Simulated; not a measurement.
## Stress against strain in CdSe

```xyz
2
Lattice="0.0000 3.0703 3.0703 3.0703 0.0000 3.0703 3.0703 3.0703 0.0000" Properties=species:S:1:pos:R:3 pbc="T T T"
Cd    0.0000    0.0000    0.0000
Se    1.5351    1.5351    1.5351
```

Atoms are numbered in the order listed.

Structure from Materials Project entry mp-2691 (possibly hypothetical), not relaxed further.

Theory: DFT, LDA, all-electron LAPW, scalar-relativistic.

Numerical set-up: a Γ-centred 8×8×8 k mesh, Fermi–Dirac smearing of 0.03 eV, basis error target 1 meV/atom, no spin polarisation.

The strain is applied along the Cartesian axes of the cell as listed (the other components stay zero). Fractional coordinates are held (clamped ions).

σ is the change of stress from the unstrained cell, whose pressure is -3.25 GPa (positive in compression); in σ tension is positive, so slopes are stress–strain coefficients at that pressure.

Only quantities that a quadratic follows smoothly over the whole series are listed; rougher ones are left out.

| εxx = εyy | σzz (GPa) | σxx (GPa) |
| --- | --- | --- |
| -0.0300 | -2.56 | -3.18 |
| -0.0200 | -1.59 | -2.02 |
| -0.0100 | -0.74 | -0.96 |
| 0.0000 | 0.00 | 0.00 |
| 0.0200 | 1.21 | 1.66 |
| 0.0300 | 1.70 | 2.37 |

Question: Fit the series and read off the stiffness at zero strain.

Answer: Least-squares fits y = p0 + p1 x + p2 x² to the rows give σzz (GPa): p1 = 70.7, p2 = -480; σxx (GPa): p1 = 92.3, p2 = -450. So 2 C12 = 71 GPa and C11 + C12 = 92 GPa.

Question: One run, at εxx = εyy = 0.0100, is withheld. Predict its row.

Answer: The fits give 0.66, 0.88; the run gave 0.65, 0.87.

Run times: 7 timed runs behind this (inputs of 2 atoms) took 22 to 41 s of wall time each (median 27 s), on one thread of Arm Neoverse V1 or Intel Xeon Platinum 8488C (Sapphire Rapids). Launch command: `dft run input.yaml --threads 1 --pin off --max-ram 3072MiB --backend cpu --events-out ev --progress --plain --runs-dir out`. The hosts were shared, so the times are rough. The program was a development build.
